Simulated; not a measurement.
(100) slab cut from the bulk of SnS, Fm-3m (No. 225); the slab's formula is SnS:

```
CELL_PARAMETERS angstrom
4.13679 0.00000 0.00000
0.00000 4.13679 0.00000
0.00000 0.00000 23.77546
ATOMIC_POSITIONS crystal
Sn 0.00000 0.00000 0.31545
S 0.50000 0.50000 0.31545
Sn 0.50000 0.50000 0.43848
S 0.00000 0.00000 0.43848
Sn 0.00000 0.00000 0.56152
S 0.50000 0.50000 0.56152
Sn 0.50000 0.50000 0.68455
S 0.00000 0.00000 0.68455
```

These are results of an electronic-structure code, DFT PBE, scalar-relativistic, plane waves, PAW, not measurements. Cutoff 420 eV; k points 8×8×1 on the computed 8-atom cell (Γ-centred); Gaussian smearing, width 0.05 eV; no spin polarisation. A dipole correction removes the field between periodic images along c.

(1) What forces act on the atoms?

Answers

(1)
| atom | Fx (eV/Å) | Fy (eV/Å) | Fz (eV/Å) |
| --- | --- | --- | --- |
| Sn1 | 0.000 | 0.000 | 0.338 |
| S2 | 0.000 | 0.000 | 0.423 |
| Sn3 | 0.000 | 0.000 | -0.472 |
| S4 | 0.000 | 0.000 | -0.536 |
| Sn5 | 0.000 | 0.000 | 0.472 |
| S6 | 0.000 | 0.000 | 0.536 |
| Sn7 | 0.000 | 0.000 | -0.338 |
| S8 | 0.000 | 0.000 | -0.423 |

The reference crystal is the rock-salt form of SnS, which isn't its usual structure.

Cost: 1 run of about 0.82 core-minutes, on Intel Xeon Processor @ 2.50GHz (Skylake/Cascade Lake) (shared hosts).